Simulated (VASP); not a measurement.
Here is a VASP 6.6.1 calculation.

INCAR

```
SYSTEM = NaFeAs
  PREC = Accurate
  ENCUT = 600
  EDIFF = 1E-6
  ISMEAR = 1
  SIGMA = 0.1
  LREAL = .False.
  LASPH = .True.
  NELM = 150
  ALGO = Normal
  ISIF = 3
  LWAVE = .False.
  LCHARG = .False.
  ISPIN = 2
  MAGMOM = 0 0 4 4 0 0
  LORBIT = 11
  LMAXMIX = 4
  GGA = PS
  IBRION = 2
  NSW = 90
  EDIFFG = -0.01
  AMIX = 0.2
  BMIX = 1E-4
  AMIX_MAG = 0.8
  BMIX_MAG = 1E-4
  KPAR = 2
```

File KPOINTS:

```
Automatic mesh
0
Gamma
  10 10 6
  0 0 0
```

Contents of POSCAR:

```
NaFeAs
1.0
    3.8767677200      0.0000000000      0.0000000000
    0.0000000000      3.8767677200      0.0000000000
    0.0000000000      0.0000000000      7.3221662300
Na Fe As
2 2 2
Direct
    0.0000000000      0.5000000000      0.3571843000
    0.5000000000      0.0000000000      0.6428157000
    0.0000000000      0.0000000000      0.0000000000
    0.5000000000      0.5000000000      0.0000000000
    0.5000000000      0.0000000000      0.2137191700
    0.0000000000      0.5000000000      0.7862808300
```

Potentials or basis: VASP PAW PBE potentials, release 64 (Na_pv, Fe, As).

Run with:

```bash
$ cat potpaw_PBE.64/Na_pv/POTCAR potpaw_PBE.64/Fe/POTCAR potpaw_PBE.64/As/POTCAR > POTCAR
$ mpirun -np 2 vasp_std > vasp.out
```

(1) What does it give for the relaxed volume?

(2) Estimate the space group after relaxing (to 0.05 Å).

Results:

(1) 17.08 Å³/atom.

(2) P4/nmm (No. 129).

Caveat: the PAW data sets were made with another functional, which shifts forces and pressure a little.

Cost: the PBEsol cell relaxation behind this (6 atoms in its input) took 38 min on 2 MPI ranks of Intel Xeon Platinum 8488C (Sapphire Rapids). The host was shared, so the time is rough.
